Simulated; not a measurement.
## NbAs: the effect of functional

NbAs:

```
Nb As
1.0
    -1.74856    1.74856    5.91685
     1.74856   -1.74856    5.91685
     1.74856    1.74856   -5.91685
Nb As
2 2
Direct
  0.50000 0.00000 0.50000
  0.75000 0.75000 0.00000
  0.91600 0.41600 0.50000
  0.16600 0.16600 0.00000
```

The cell isn't the ideal one: volume scaled by 1.04.

Alike in all runs:

| Item | Value |
| --- | --- |
| Program | unnamed code |
| Task | single point |
| Potentials or basis | all-electron LAPW, scalar-relativistic |
| Cutoff | 239 eV (chosen from the basis error) |
| Basis error allowed | 0.002 eV/atom |
| k mesh | 11 × 11 × 11 |
| Occupations | fermi-dirac, width 0.05 eV |
| Spin | no spin polarisation |

```csv
functional,pressure (GPa),largest force (eV/Å)
LDA,-11.3,0.23
PBEsol,?,?
r2SCAN,-4.6,0.23
```

Problem. What does the run with functional PBEsol give?

Solution. Pressure -8.4 GPa; largest force 0.24 eV/Å.

Wall-clock times with 4 atoms in the input: PBEsol single point, 2.4 min; LDA single point, 2.8 min; r2SCAN single point, 2.8 min. They ran on 2 threads of AMD EPYC 7R43 (Zen 3). This isn't a like-for-like benchmark. The hosts were shared with other jobs. The program was a development build.
